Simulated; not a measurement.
# AlNi2: rattling a relaxed structure

It was relaxed at this level from a Materials Project cell.

Level of theory: DFT PBE, scalar-relativistic, plane waves, PAW. Cutoff 420 eV; k points 12×12×8 on the computed 6-atom cell (Γ-centred); Gaussian smearing, width 0.10 eV; no spin polarisation.

The cell below (6 atoms, space group P-3m1 (No. 164)) is relaxed within its symmetry.

```yaml
crystal:
  lattice:
    - [4.02424, 0.00000, 0.00000]
    - [-2.01212, 3.48509, 0.00000]
    - [0.00000, 0.00000, 4.97147]
  atoms:
    - { symbol: Al, position: [0.33333, 0.66667, 0.19317] }
    - { symbol: Al, position: [0.66667, 0.33333, 0.80683] }
    - { symbol: Ni, position: [0.33333, 0.66667, 0.68906] }
    - { symbol: Ni, position: [0.66667, 0.33333, 0.31094] }
    - { symbol: Ni, position: [0.00000, 0.00000, 0.50000] }
    - { symbol: Ni, position: [0.00000, 0.00000, 0.00000] }
```

For the test a repeat of it with 12 atoms (edges 4.02, 4.97, 6.97 Å) was strained at random (σ = 1.5 % a component), the atoms were moved at random (σ = 0.15 Å), and all was relaxed again on a coarse 6×4×4 mesh (in the run’s order of axes) with 0.20 eV smearing, with no symmetry imposed.

Trial moments died out on the coarse mesh, so the last step has no spin; another magnetic start might hold.

Question: Does it come back?

Answer: It doesn't return. The energy falls by 18 meV/atom on that mesh, the volume changes by 0.0 %, and the end has space group C2/m (No. 12) at a loose tolerance. Relaxed again on a 12×12×8 mesh with 0.10 eV smearing, the new structure lies 15 meV/atom below the first (mesh in the axes of the run's cell; the cell below is made exact in the group named). Space group C2/m (No. 12), monoclinic, a = 7.683 Å, b = 3.709 Å, c = 5.023 Å, β = 102.9°. Al has 10 Ni at 2.45–2.61 Å and 2 Al at 2.83 Å; Ni on a site of symmetry m has 5 Al at 2.45–2.55 Å and 7 Ni at 2.48–2.67 Å; Ni on a site of symmetry 2/m has 8 Ni at 2.48–2.55 Å and 4 Al at 2.54 Å; Ni on a second site of symmetry 2/m is surrounded by 6 Al at 2.51–2.61 Å and 6 Ni at 2.51–2.62 Å.

```
Al Ni
1.0
     3.84146   -1.85450    0.00000
     3.84146    1.85450    0.00000
    -1.12220    0.00000    4.89572
Al Ni
2 4
Direct
  0.34459 0.34459 0.19153
  0.65541 0.65541 0.80847
  0.32777 0.32777 0.67882
  0.67223 0.67223 0.32118
  0.00000 0.00000 0.50000
  0.00000 0.00000 0.00000
```

Wall-clock times with 6 to 12 atoms in the input, where recorded: PBE single point (2 runs), 9.9 to 14 s each; PBE cell relaxation (3 runs), 57 s to 8.7 min each. They ran on one thread of Intel Xeon 6975P-C (Granite Rapids). Launch command: `dft run input.yaml --threads 1 --pin off --max-ram 2560MiB --backend cpu --events-out ev --progress --plain --runs-dir out`. This isn't a like-for-like benchmark. The hosts were shared, and the program was a development build.
